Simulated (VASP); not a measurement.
# HfS₂: forms and broadenings of the independent-particle spectrum

HfS₂, P-3m1 (no. 164), 3 atoms in the cell. PBE, independent-particle dielectric function; PAW potentials Hf_pv, S (PBE set).

## Input

INCAR.step1:
```
  EDIFF = 1E-8
  ENCUT = 300
  ISMEAR = 0
  KPAR = 4
  LASPH = True
  LCHARG = False
  LEPSILON = True
  LWAVE = False
  PREC = Accurate
  SIGMA = 0.02
```

INCAR.step2, as INCAR.step1 but for:
```
- LEPSILON = True
- LWAVE = False
+ LWAVE = True
+ NBANDS = 51
```

INCAR.step3:
```
  ALGO = None
  CSHIFT = 0.1
  EDIFF = 1E-7
  ENCUT = 300
  ISMEAR = 0
  ISTART = 1
  KPAR = 4
  LASPH = True
  LCHARG = False
  LOPTICS = True
  LWAVE = False
  NBANDS = 51
  NEDOS = 2000
  NELM = 1
  PREC = Accurate
  SIGMA = 0.02
```

INCAR.step4, as INCAR.step3 but for:
```
+ LNABLA = True
```

INCAR.step5, as INCAR.step4 but for:
```
- LNABLA = True
+ IPEAD = 2
+ LPEAD = True
```

INCAR.step6, as INCAR.step5 but for:
```
- IPEAD = 2
+ IPEAD = 1
```

INCAR.step7 changes the same tag again: IPEAD = 4.

INCAR.step8, as INCAR.step7 but for:
```
- CSHIFT = 0.1
- IPEAD = 4
- LPEAD = True
+ CSHIFT = 0.5
```

INCAR.step9, as INCAR.step8 but for:
```
- CSHIFT = 0.5
+ CSHIFT = 0.3
```

INCAR.step10 changes the same tag again: CSHIFT = 0.01.

INCAR.step11, as INCAR.step10 but for:
```
- CSHIFT = 0.01
- ISMEAR = 0
+ CSHIFT = 0.1
+ ISMEAR = -5
```

INCAR.step12, as INCAR.step11 but for:
```
- ISMEAR = -5
- SIGMA = 0.02
+ ISMEAR = 0
+ SIGMA = 0.2
```

INCAR.step13, as INCAR.step12 but for:
```
- SIGMA = 0.2
+ OMEGAMAX = 12
+ SIGMA = 0.02
```

INCAR.step14, as INCAR.step13 but for:
```
- OMEGAMAX = 12
+ OMEGAMAX = 60
```

KPOINTS:
```
k-points
0
Gamma
  8 8 4
```

POSCAR:
```
HfS2
1.0
    3.6396641800      0.0000000000      0.0000000000
   -1.8198320900      3.1520416411      0.0000000000
    0.0000000000      0.0000000000      6.0555624700
Hf S
1 2
Direct
    0.0000000000      0.0000000000      0.0000000000
    0.3333333333      0.6666666667      0.2360479500
    0.6666666667      0.3333333333      0.7639520500
```

Commands (each step's output is kept before the next begins):
```
cat potpaw_PBE.64/Hf_pv/POTCAR potpaw_PBE.64/S/POTCAR > POTCAR
cp INCAR.step1 INCAR
mpirun -np 4 vasp_std > vasp.out
rm WAVECAR CHG
cp INCAR.step2 INCAR
mpirun -np 4 vasp_std > vasp.out
cp INCAR.step3 INCAR
mpirun -np 4 vasp_std > vasp.out
cp INCAR.step4 INCAR
mpirun -np 4 vasp_std > vasp.out
cp INCAR.step5 INCAR
mpirun -np 4 vasp_std > vasp.out
cp INCAR.step6 INCAR
mpirun -np 4 vasp_std > vasp.out
cp INCAR.step7 INCAR
mpirun -np 4 vasp_std > vasp.out
cp INCAR.step8 INCAR
mpirun -np 4 vasp_std > vasp.out
cp INCAR.step9 INCAR
mpirun -np 4 vasp_std > vasp.out
cp INCAR.step10 INCAR
mpirun -np 4 vasp_std > vasp.out
cp INCAR.step11 INCAR
mpirun -np 4 vasp_std > vasp.out
cp INCAR.step12 INCAR
mpirun -np 4 vasp_std > vasp.out
cp INCAR.step13 INCAR
mpirun -np 4 vasp_std > vasp.out
cp INCAR.step14 INCAR
mpirun -np 4 vasp_std > vasp.out
```

## Result

- Direct gap on the mesh (eV): 1.96
- Gap on the mesh (eV): 1.20
- Bands: 51

One ground state, settings moved in the last step alone:

| Settings | ε at zero frequency | Mean energy of the absorption, weighted by Im ε (eV) | Time (s) |
|---|---|---|---|
| longitudinal form, CSHIFT 0.1 | 9.57 | 5.94 | 3 |
| transversal form (LNABLA) | 10.57 | 5.96 | 3 |
| finite differences (LPEAD), order 2 | 8.93 | 6.11 | 4 |
| finite differences (LPEAD), order 1 | 8.41 | 6.25 | 4 |
| finite differences (LPEAD), order 4 | 9.08 | 6.06 | 5 |
| CSHIFT 0.5 | 9.40 | 6.02 | 2 |
| CSHIFT 0.3 | 9.51 | 5.98 | 2 |
| tetrahedron method | 9.25 | 6.03 | 3 |
| SIGMA 0.2 | 9.59 | 5.94 | 4 |
| OMEGAMAX 12, which cuts the spectrum short | 9.07 | 5.91 | 3 |
| OMEGAMAX 60 | 9.57 | 5.94 | 3 |

The mean energy covers the spectrum up to 12 eV.

On the same mesh, density-functional perturbation theory with local fields gives ε = 8.32.

Limits: The 8×8×4 mesh is coarse for a spectrum: peaks stand apart that a denser mesh merges; spin-orbit coupling is left out, which can matter with atoms this heavy; ε and the spectrum are means over the tensor's diagonal, which can differ by direction here.

VASP 6.6.1 took 109 s on 4 cores (Intel Xeon Platinum 8488C (Sapphire Rapids)), a shared host.
